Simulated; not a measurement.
The system is Sc2Al.

```xyz
6
Lattice="4.8926 0.0000 0.0000 -2.4463 4.2371 0.0000 0.0000 0.0000 6.1614" Properties=species:S:1:pos:R:3 pbc="T T T"
Sc    2.4463    1.4124    1.5404
Sc    0.0000    2.8248    4.6211
Sc    0.0000    0.0000    3.0807
Sc    0.0000    0.0000    0.0000
Al    2.4463    1.4124    4.6211
Al    0.0000    2.8248    1.5404
```

The cell comes from a database or a generator and needn't be the stable form of this composition.

- Program: an electronic-structure code
- Task: single point
- Functional: PBE
- Potentials or basis: built-in PAW
- Cutoff: 420 eV (not typed: the program's choice for these potentials)
- k mesh: 6 × 6 × 5
- Occupations: fermi-dirac, width 0.05 eV
- Spin: no spin polarisation

On this cell: pressure 0.2 GPa; largest force under 0.003 eV/Å; band gap on the k mesh none (metal or under the smearing width).

The same run follows on a disturbed copy (atoms moved at random, drawn with an rms of 0.05 Å):

```
Sc Al
1.0
     4.89261    0.00000    0.00000
    -2.44631    4.23713    0.00000
     0.00000    0.00000    6.16142
Sc Al
4 2
Direct
  0.66962 0.34395 0.25664
  0.33657 0.66459 0.74430
  0.01034 0.01117 0.49948
  0.99790 0.99624 0.99812
  0.65725 0.32503 0.74865
  0.33058 0.66774 0.23525
```

**Question.** What changes?

**Answer.** The energy (extrapolated to zero smearing) moves by +5.7 meV/atom; pressure 0.3 GPa; largest force 0.351 eV/Å; band gap on the k mesh none (metal or under the smearing width).

Forces in eV/Å, atoms in the order of the input:
```
Sc   0.035 -0.253 -0.183
Sc  -0.223 -0.039 -0.102
Sc  -0.121 -0.181 -0.065
Sc  -0.009  0.105  0.003
Al   0.256  0.203  0.129
Al   0.062  0.166  0.218
```

Stress tensor (GPa, compression positive):
```
 0.22 -0.15  0.02
-0.15  0.43 -0.01
 0.02 -0.01  0.19
```

Timing: of two timed runs behind this (PBE single point; inputs of 6 atoms), the shorter took 1.7 s of wall time and the longer 7.5 s, on 2 threads of Intel Xeon Platinum 8581C (Emerald Rapids). Launch command: `dft run input.yaml --threads 2 --pin off --max-ram 5120MiB --backend cpu --events-out ev --progress --plain --runs-dir out`. The hosts were shared, and the program was a development build.
